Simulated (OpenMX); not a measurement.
Crystal: RbCl.

```
Rb Cl
1.0
     3.93597    0.00000    0.00000
     0.00000    3.93597    0.00000
     0.00000    0.00000    3.93597
Rb Cl
1 1
Direct
  0.00000 0.00000 0.00000
  0.50000 0.50000 0.50000
```

Measurements of this composition are mostly on another form, of space group No. 225.

| Property | Result |
| --- | --- |
| Program | OpenMX 3.8.5 |
| Task | single point |
| Functional | PBE |
| Potentials or basis | OpenMX 2013 PBE set, Rb11.0-s3p2d2, Cl7.0-s2p2d1f1, grid cutoff 260 Ry |
| k mesh | 7 × 7 × 7 |
| Occupations | fermi-dirac, width 0.05 eV |
| Spin | no spin polarisation |

On this cell: pressure 1.0 GPa; largest force zero by symmetry; band gap on the k mesh 5.08 eV, indirect (least direct gap 5.17 eV).

The same run follows on a disturbed copy (atoms moved at random, drawn with an rms of 0.05 Å):

```
CELL_PARAMETERS angstrom
3.93597 0.00000 0.00000
0.00000 3.93597 0.00000
0.00000 0.00000 3.93597
ATOMIC_POSITIONS crystal
Rb 0.00691 0.01004 0.99409
Cl 0.50768 0.51469 0.51125
```

Problem. What does the disturbed cell give?

Solution. The energy moves by +0.8 meV/atom; pressure 1.0 GPa; largest force 0.051 eV/Å; band gap on the k mesh 5.08 eV, indirect (least direct gap 5.17 eV).

Forces in eV/Å, atoms in the order of the input:
```
Rb   0.001  0.011  0.047
Cl  -0.002 -0.014 -0.049
```

Caveats: an odd mesh through Γ misses points on the zone boundary, where band edges often lie; the basis of atomic orbitals isn't converged, which shifts pressures, moduli and gaps.

Two timed runs behind this (PBE single point; inputs of 2 atoms) took 2.7 min of wall time each, on one thread of Arm Neoverse V1. Launch command: `openmx RbCl.dat -nt 1 > RbCl.std`. The hosts were shared with other jobs, which can slow a run.
